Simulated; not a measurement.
**Mg₂TiO₄: computed properties**

All numbers below come from an electronic-structure code, DFT PBE, scalar-relativistic, plane waves, PAW.

Cutoff 420 eV; k points 4×4×4 on the computed 28-atom cell (Γ-centred); Gaussian smearing, width 0.02 eV; no spin polarisation.

The structure is relaxed at this level of theory with its symmetry kept. Whether it is the stable form of this composition wasn't checked.

```yaml
crystal:
  lattice:
    - [6.03374, 0.00000, 0.00000]
    - [0.00000, 6.03374, 0.00000]
    - [0.00000, 0.00000, 8.47489]
  atoms:
    - { symbol: Mg, position: [0.00000, 0.24965, 0.00000] }
    - { symbol: Mg, position: [0.00000, 0.75035, 0.50000] }
    - { symbol: Mg, position: [0.24965, 0.00000, 0.75000] }
    - { symbol: Mg, position: [0.25223, 0.25223, 0.37500] }
    - { symbol: Mg, position: [0.25223, 0.74777, 0.12500] }
    - { symbol: Mg, position: [0.74777, 0.25223, 0.62500] }
    - { symbol: Mg, position: [0.74777, 0.74777, 0.87500] }
    - { symbol: Mg, position: [0.75035, 0.00000, 0.25000] }
    - { symbol: Ti, position: [0.23654, 0.50000, 0.75000] }
    - { symbol: Ti, position: [0.50000, 0.23654, 0.00000] }
    - { symbol: Ti, position: [0.50000, 0.76346, 0.50000] }
    - { symbol: Ti, position: [0.76346, 0.50000, 0.25000] }
    - { symbol: O, position: [0.02739, 0.26326, 0.75169] }
    - { symbol: O, position: [0.02739, 0.73674, 0.74831] }
    - { symbol: O, position: [0.26113, 0.48390, 0.98268] }
    - { symbol: O, position: [0.26113, 0.51610, 0.51732] }
    - { symbol: O, position: [0.26326, 0.02739, 0.99831] }
    - { symbol: O, position: [0.26326, 0.97261, 0.50169] }
    - { symbol: O, position: [0.48390, 0.26113, 0.76732] }
    - { symbol: O, position: [0.48390, 0.73887, 0.73268] }
    - { symbol: O, position: [0.51610, 0.26113, 0.23268] }
    - { symbol: O, position: [0.51610, 0.73887, 0.26732] }
    - { symbol: O, position: [0.73674, 0.97261, 0.49831] }
    - { symbol: O, position: [0.73674, 0.02739, 0.00169] }
    - { symbol: O, position: [0.73887, 0.48390, 0.01732] }
    - { symbol: O, position: [0.73887, 0.51610, 0.48268] }
    - { symbol: O, position: [0.97261, 0.26326, 0.24831] }
    - { symbol: O, position: [0.97261, 0.73674, 0.25169] }
```

```json
{
  "Space group": "P4_122 (No. 91)",
  "Volume per atom": "11.02 Å³",
  "Formation energy from the elements' standard states (uncorrected)": "-2.881 eV/atom",
  "Kohn–Sham band gap": "3.48 eV, direct at Γ",
  "Löwdin character of the top 1 eV of the valence band": "O 2p 96 %",
  "Löwdin character of the lowest 1 eV of the conduction band": "Ti 3d 81 %, O 2p 15 %",
  "Electron masses at the edge by Cartesian direction of the standard setting (m_e; degenerate bands sorted by energy; no spin-orbit coupling)": "x: over 30; y: over 30; z: 2.1",
  "Hole masses at the edge by Cartesian direction of the standard setting (m_e; degenerate bands sorted by energy; no spin-orbit coupling)": "x: 3.8; y: 3.8; z: 0.70",
  "Bulk modulus": "145 GPa",
  "Its pressure derivative": "4.3",
  "Electronic dielectric constant xx, yy, zz of the standard setting (independent particles)": "4.6, 4.6, 4.6"
}
```

A ferromagnetic start lost its moments in a first run, so spin was left out; other magnetic orders weren't tried.

Cost: 12 runs of about 68 core-minutes in all, on Intel Xeon 6975P-C (Granite Rapids) (shared hosts).